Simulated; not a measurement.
The system is GaP.

```xyz
4
Lattice="3.8417 0.0000 0.0000 -1.9209 3.3270 0.0000 0.0000 0.0000 6.3329" Properties=species:S:1:pos:R:3 pbc="T T T"
Ga    0.0000    2.2180    0.0003
Ga    1.9209    1.1090    3.1668
P     0.0000    2.2180    2.3682
P     1.9209    1.1090    5.5346
```

Measurements of this composition are mostly on another form, of space group No. 216.

| Quantity | Value |
| --- | --- |
| Program | unnamed code |
| Task | relaxation of cell and atoms |
| Functional | HF |
| Potentials or basis | built-in PAW |
| Cutoff | 420 eV (not typed: the program's choice for these potentials) |
| k mesh | 4 × 4 × 2 |
| Occupations | fermi-dirac, width 0.05 eV |
| Spin | no spin polarisation |

At the start: volume 20.24 Å³/atom.

Question: How do energy, volume and symmetry change on relaxing?

Answer: It ends after 6 steps and the volume is 21.41 Å³/atom (+5.8 %); space group P6_3mc (No. 186, to 0.05 Å).

The path:
| step | energy change (eV) | largest force (eV/Å) | volume (Å³) |
| --- | --- | --- | --- |
| 1 | 0.0000 | 0.0083 | 80.94 |
| 2 | -0.0753 | 0.0378 | 85.09 |
| 3 | -0.0756 | 0.0258 | 85.65 |
| 4 | -0.0760 | 0.0228 | 85.64 |
| 5 | -0.0761 | 0.0081 | 85.63 |
| 6 | -0.0826 | 0.0082 | 85.63 |

Final structure:
```
Ga P
1.0
     3.91987    0.00000    0.00000
    -1.95994    3.39471    0.00000
     0.00000    0.00000    6.43518
Ga P
2 2
Direct
  0.33333 0.66667 0.99972
  0.66667 0.33333 0.49972
  0.33333 0.66667 0.37428
  0.66667 0.33333 0.87428
```

Caveat: the k mesh is coarse (spacing up to 0.50 Å⁻¹), so the values aren't converged, least of all with exact exchange; the plane-wave basis is chosen anew once the cell has moved, so the energies of steps on either side of that aren't comparable; the PAW data sets come from PBE, with cores solved anew for the run's functional, which leaves a small shift of forces and pressure.

Time and hardware: the HF cell relaxation behind this (4 atoms in its input) took 98 s of wall time on 2 threads of Arm Neoverse V2, with a peak memory of 0.83 GiB. Launch command: `dft run input.yaml --threads 2 --pin off --max-ram 5632MiB --backend cpu --events-out ev --progress --plain --runs-dir out`. The host was shared, and the program was a development build.
